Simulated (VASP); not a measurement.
Runs of VASP 6.6.1 on TlCl. It takes space group Pm-3m (No. 221, cubic). The conventional cell has a = 3.834 Å, b = 3.834 Å, c = 3.834 Å, α = 90.00°, β = 90.00°, γ = 90.00°. Tl (site symmetry m-3m) is surrounded by 8 Cl at 3.32 Å. Cl (site symmetry m-3m) has 8 Tl at 3.32 Å as nearest neighbours. 

```csv
task,level,spin,k mesh,smearing,pressure (GPa)
band structure,r2SCAN,off,7 × 7 × 7,fermi-dirac 0.05 eV,0.0
single point,PBE,off,7 × 7 × 7,gaussian 0.012 eV,(a)
band structure,r2SCAN,"SOC, no magnetisation",5 × 5 × 5,fermi-dirac 0.05 eV,-0.1
band structure,SCAN,off,7 × 7 × 7,fermi-dirac 0.05 eV,-0.3
band structure,SCAN,"SOC, no magnetisation",5 × 5 × 5,fermi-dirac 0.05 eV,-0.4
band structure,rSCAN,off,7 × 7 × 7,fermi-dirac 0.05 eV,-0.1
```

Alike in all rows: potentials or basis VASP PAW PBE potentials, release 64 (Tl_d, Cl); cell as given; cutoff (eV) 520.

Question: Estimate the missing entries.

Answer: (a) 1.2.

Caveats: the PAW data sets were made with another functional, which shifts forces and pressure a little (some runs).

Time and hardware: 6 timed runs behind this (inputs of 2 atoms) needed 7.9 s to 8.5 min of wall time each (median 1.8 min), on one MPI rank of Intel Xeon Platinum 8559C (Emerald Rapids). The hosts were shared with other jobs, which can slow a run.
